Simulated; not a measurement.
## As on a N site in AlN

Computed with DFT PBE, scalar-relativistic, plane waves, PAW. Settings: 420 eV cutoff, 2×2×2 k-mesh, shifted by half a step, Gaussian smearing of 0.01 eV, collinear spin in charge +1, -1 alone.

Host crystal, relaxed:

```cif
data_structure
_symmetry_space_group_name_H-M 'P 1'
_symmetry_Int_Tables_number 1
_cell_length_a 3.1135
_cell_length_b 3.1135
_cell_length_c 3.1135
_cell_angle_alpha 60.000
_cell_angle_beta 60.000
_cell_angle_gamma 60.000
_cell_volume 21.34
loop_
_atom_site_label
_atom_site_type_symbol
_atom_site_fract_x
_atom_site_fract_y
_atom_site_fract_z
_atom_site_occupancy
Al1 Al 0.00000 0.00000 0.00000 1
N1 N 0.75000 0.75000 0.75000 1
```

Supercell of 32 atoms, rows in host cell vectors: -1 3 -1; 3 -1 -1; -1 -1 -1. Atoms relax at the host's cell from a start displaced at random by 0.05 Å near the defect, so other minima may exist. The cell is small, so energies carry finite-size errors of tenths of an eV. The host's Kohn–Sham gap is 3.31 eV. Atoms are taken from and returned to the elements' standard states. Charged cells are corrected for image charges with the computed static dielectric tensor (mean 8.7) and aligned with the host's potential at far atoms (alignment terms reach 0.69 eV; the program doubts the alignment in some charges, where it is up to 0.69 eV). No band-filling term is added, and the Fermi level counts from the host's valence band top.

Defect: As on a N site set at (0.750, 0.750, 0.750) of the host cell. Before relaxation its nearest neighbours are 4 Al at 1.91 Å.

| charge | E_f at the valence band top (eV) | over the neutral state (eV) | moment (μB) | largest move (Å) | atoms near the site |
| --- | --- | --- | --- | --- | --- |
| +1 | 4.70 | -0.66 | 1.00 | 0.37 | 4 Al at 2.28 Å |
| 0 | 5.36 | 0.00 | 0.00 | 0.33 | 4 Al at 2.23 Å |
| -1 | 9.08 | 3.72 | 0.50 | 0.36 | 4 Al at 2.27 Å |

Among the charges computed the stable one is +1 at the valence band top, changing to 0 at 0.66 eV. In charge -1 the extra carrier would gain by moving to a band edge of the host, so it isn't bound in the gap. In charge +1, -1 the cell has partly filled bands: a level of the defect may be part filled, the carrier may sit in the host's bands, or levels may cross between the k points, so transitions that involve it are doubtful. Fractional moments come from partly filled bands of the small cell.

Cost: 7 of the runs behind this needed 1.1 to 39 s of wall time each (median 15 s), on 1 to 4 threads of AMD EPYC 9R45 (Zen 5) or Intel Xeon 6975P-C (Granite Rapids), where recorded. For example: PBE single point, 1.1 s on 4 threads; PBE relaxation (3 runs), 15 to 39 s each on 4 threads. Launch command of the longest: `dft run input.yaml --threads 4 --pin off --max-ram 10240MiB --backend cpu --events-out ev --progress --plain --runs-dir out`. This isn't a like-for-like benchmark. Some machines were shared with other jobs. The program was a development build.
